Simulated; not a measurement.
The system is TiAu.

```xyz
4
Lattice="4.6151 0.0000 0.0000 0.0000 2.9552 0.0000 0.0000 0.0000 4.9475" Properties=species:S:1:pos:R:3 pbc="T T T"
Au    3.4613    1.4776    3.3440
Au    1.1538    1.4776    1.6035
Ti    3.4613    0.0000    0.8896
Ti    1.1538    0.0000    4.0579
```

The cell is a database's computed one.

- Program: an electronic-structure code
- Task: relaxation of cell and atoms
- Functional: r2SCAN
- Dispersion: rVV10
- Potentials or basis: built-in PAW
- Cutoff: 500 eV (not typed: the program's choice for these potentials)
- k mesh: 6 × 9 × 6
- Occupations: fermi-dirac, width 0.05 eV
- Spin: no spin polarisation

At the start: volume 16.87 Å³/atom.

**Question.** Where does the relaxation end?

**Answer.** It ends after 5 steps and the volume is 16.44 Å³/atom (-2.6 %); space group Pmma (No. 51, to 0.05 Å).

Step by step:
| step | energy change (eV) | largest force (eV/Å) | volume (Å³) |
| --- | --- | --- | --- |
| 1 | 0.0000 | 0.3733 | 67.48 |
| 2 | -0.0620 | 0.0680 | 66.04 |
| 3 | -0.0640 | 0.0074 | 65.65 |
| 4 | -0.0641 | 0.0038 | 65.75 |
| 5 | -0.0631 | 0.0037 | 65.75 |

Final structure:
```yaml
crystal:
  lattice:
    - [4.65014, 0.00000, 0.00000]
    - [0.00000, 2.87561, 0.00000]
    - [0.00000, 0.00000, 4.91732]
  atoms:
    - { symbol: Au, position: [0.75000, 0.50000, 0.68285] }
    - { symbol: Au, position: [0.25000, 0.50000, 0.31715] }
    - { symbol: Ti, position: [0.75000, 0.00000, 0.19056] }
    - { symbol: Ti, position: [0.25000, 0.00000, 0.80944] }
```

Caveat: the plane-wave basis is chosen anew once the cell has moved, so the energies of steps on either side of that aren't comparable; pairwise dispersion overbinds metals, which lowers pressure and volume; the PAW data sets come from PBE, with cores solved anew for the run's functional, which leaves a small shift of forces and pressure.

The run behind this (4 atoms in its input) took 1.7 min of wall time on 2 threads of Arm Neoverse V2, with a peak memory of 0.71 GiB. The command was `dft run input.yaml --threads 2 --pin off --max-ram 5632MiB --backend cpu --events-out ev --progress --plain --runs-dir out`. The host was shared, so the time is rough. The program was a development build.
